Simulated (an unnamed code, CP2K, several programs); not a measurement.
## What each method gives for PbSb2Te4 (R-3m)

A 7-atom cell of PbSb2Te4 (R-3m) from a materials database, relaxed with r2SCAN+rVV10 in the unnamed code, was computed with several methods. Space group R-3m (No. 166), trigonal; conventional cell a = 4.360 Å, c = 42.370 Å, 33.22 Å³ an atom. Around Sb lie 6 Te at 3.00–3.18 Å; around Te lie 3 Sb at 3.18 Å and 3 Pb at 3.21 Å; around Te lie 3 Sb at 3.00 Å; around Pb lie 6 Te at 3.21 Å. Calculated for a static, non-magnetic cell.

```
Sb Te Pb
1.0
     2.18014    1.25870   14.12335
    -2.18014    1.25870   14.12335
     0.00000   -2.51740   14.12335
Sb Te Pb
2 4 1
Direct
  0.42626 0.42626 0.42626
  0.57374 0.57374 0.57374
  0.28643 0.28643 0.28643
  0.86836 0.86836 0.86836
  0.13164 0.13164 0.13164
  0.71357 0.71357 0.71357
  0.00000 0.00000 0.00000
```

Gaps and times are for a single point on this cell; volume and bulk modulus come from each method's own relaxation or energy curve at fixed shape, which is too stiff where a cell has free coordinates or axes. Times are rough, from shared hosts (Arm Neoverse V2), and each method has its own mesh and cell size. A double dagger marks a value from a curve with shape and coordinates held. A star marks a curve whose lowest point is an end point. Gaps from k meshes are read at a limited set of points (mesh, symmetry points, PBE's band edges), so each method's own least gap may be somewhat smaller. Minimal bases can be far off for gaps. Curves at held shape can't give the bulk modulus of a layered or molecular crystal, so none is listed. d marks a direct gap, i an indirect one (no mark: not told apart), a dash a value that wasn't computed or didn't pass its checks.

| method | kind | gap (eV) | own volume (Å³/atom) | bulk modulus (GPa) | atoms computed | processor time |
| --- | --- | --- | --- | --- | --- | --- |
| light PBE (260 eV, its own mesh) | light plane-wave | 0.33 d | – | – | 7 | 7.7 s |
| PBE | semilocal | 0.33 d | – | – | 7 | 58 s |
| r2SCAN | semilocal | 0.51 d | – | – | 7 | 2.1 min |
| PBE/SZV (CP2K) | small basis | 0.32 d | 37.19*‡ | – | 7 | – |
| PBE/DZVP (CP2K) | small basis | 0.32 d | 34.71‡ | – | 7 | – |

Against r2SCAN (0.51 eV) the nearest gap at the points sampled is that of light PBE (260 eV, its own mesh) (-0.18 eV) and the farthest that of PBE/DZVP (CP2K) (-0.20 eV). r2SCAN is only a yardstick of convenience: semilocal gaps usually lie below measured ones, which GLLB-SC and hybrids aim to mend.

Runs without a result: GLLB-SC (GPAW) (single point, out of time).

Spin-orbit coupling is left out; in compounds of Pb, Bi, Tl or Hg it can lower a gap by up to about 1 eV, split its edges or invert the bands.
